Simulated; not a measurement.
**Two-dimensional strain map in HgF**

Method: DFT PBEsol, scalar-relativistic, plane waves, PAW. Cutoff 420 eV, Γ-centred 10×10×10 k-points, Gaussian smearing of 0.05 eV. Spin–orbit coupling is left out, which can shift energies with elements as heavy as these. No spin polarisation. Energies are free energies at this smearing, counted from the undisturbed cell; pressure is positive in compression.

The starting cell (as given, not relaxed at this level; it stands at -0.5 GPa, and it needn't be the usual structure):

```yaml
crystal:
  lattice:
    - [-1.83000, 1.83000, 5.45000]
    - [1.83000, -1.83000, 5.45000]
    - [1.83000, 1.83000, -5.45000]
  atoms:
    - { symbol: Hg, position: [0.11100, 0.11100, 0.00000] }
    - { symbol: Hg, position: [0.88900, 0.88900, 0.00000] }
    - { symbol: F, position: [0.32300, 0.32300, 0.00000] }
    - { symbol: F, position: [0.67700, 0.67700, 0.00000] }
```

The cell is strained by p along both x and y and by q along z, fractional coordinates fixed. Points are written (p, q).

Energy above the undisturbed cell in meV/atom (a dash: not computed):

```
 p \ q  -0.030  -0.015  0.000  0.015  0.030
-0.030    31.4    10.4   -1.4   -5.7   -3.6
-0.015    24.0       ?   -3.2   -4.7   -0.2
 0.000    22.0       ?    0.0    0.9      ?
 0.015    24.3    11.3    7.1   10.2   19.4
 0.030    30.1    19.3      ?   22.6   33.8
```

Problem. Fill in the withheld energies.

Solution. (-0.015, -0.015): 5.9; (0.000, -0.015): 6.5; (0.000, 0.030): 7.8; (0.030, 0.000): 17.3.

Cost: 25 runs of about 4.7 core-minutes in all, on Arm Neoverse V2 (shared hosts).